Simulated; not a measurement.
Crystal: SiO2.

```
Si O
1.0
     4.91656    0.00000    0.00000
    -2.45828    4.25786    0.00000
     0.00000    0.00000    5.43163
Si O
3 6
Cartesian
  2.3049 0.0000 3.6211
  1.3058 2.2618 0.0000
  -1.1524 1.9961 1.8105
  3.2409 0.6154 2.4561
  2.7632 2.4989 0.6455
  1.3708 1.1435 4.2666
  0.3049 1.7589 1.1650
  0.7826 3.6424 4.7861
  -1.0875 3.1144 2.9756
```

The cell comes from a database or a generator and needn't be the stable form of this composition.

Base run:

* Program: an electronic-structure code
* Functional: PBEsol
* Potentials or basis: built-in PAW
* Cutoff: 420 eV (not typed: the program's choice for these potentials)
* k mesh: 6 × 6 × 5
* Occupations: fermi-dirac, width 0.05 eV
* Spin: no spin polarisation

Its results: band gap on the k mesh 5.83 eV, indirect (least direct gap 6.14 eV); pressure 2.6 GPa; largest force 0.180 eV/Å.

**Question.** The run is repeated on the same cell with these changes: functional from PBEsol to BLYP. What comes out?

**Answer.** Band gap on the k mesh 6.01 eV, indirect (least direct gap 6.31 eV); pressure 7.0 GPa; largest force 0.268 eV/Å.

BLYP binds less tightly than PBEsol, so the same cell stands under more pressure.

Caveats: the PAW data sets come from PBE, with cores solved anew for the run's functional, which leaves a small shift of forces and pressure.

Wall-clock times with 9 atoms in the input: BLYP band structure, 12 s on 4 threads of Arm Neoverse V2; PBEsol band structure, 20 s on 4 threads of Arm Neoverse N1. Launch command: `dft run input.yaml --threads 4 --pin off --max-ram 11264MiB --backend cpu --events-out ev --progress --plain --runs-dir out`. Each time covers all that its run computed. The hosts were shared with other jobs. The program was a development build.
